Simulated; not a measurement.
The calculation used DFT PBE, scalar-relativistic, plane waves, PAW. All cells share a 420 eV cutoff and Γ-centred k meshes spaced at most about 0.3 Å⁻¹ (about 0.25 or finer for metals, 2π included). No spin polarisation.

Temperature and zero-point effects are left out.

Two forms of Zr3Ge were relaxed alike.

A.

Space group Pm-3m (No. 221). a = 4.342 Å, b = 4.342 Å, c = 4.342 Å, α = 90.00°, β = 90.00°, γ = 90.00°
```csv
atom,site,symmetry,x,y,z
Zr,3c,4/mm.m,0.5000,0.0000,0.5000
Ge,1a,m-3m,0.0000,0.0000,0.0000
```

B.

Space group P4_2/n:1 (No. 86). a = 11.116 Å, b = 11.116 Å, c = 5.475 Å, α = 90.00°, β = 90.00°, γ = 90.00°
```
atom  site  symmetry       x       y       z
  Zr    8g         1  0.0819  0.3939  0.9674
  Zr    8g         1  0.1398  0.0263  0.7787
  Zr    8g         1  0.1802  0.2842  0.4934
  Ge    8g         1  0.2048  0.0412  0.2864
```

Question: Which form is favoured at zero pressure, and by what margin per atom?

Answer: B is lower, by 183 meV/atom. A has the Cu3Au (L1_2) type, space group Pm-3m (No. 221), 20.5 Å³/atom and no gap on its mesh; B has space group P4_2/n (No. 86), 21.1 Å³/atom and no gap. Counting Zr atoms around Ge (those within 1.25 times the shortest such distance or 1.15 times the sum of covalent radii), A has Ge 12 and B has Ge 9. The lower one is the more open, so pressure narrows the difference. Origin: A, invented; B, reached from a Materials Project cell. Shaken at random and relaxed again, A came back.

Cells without such a test can be saddle points.
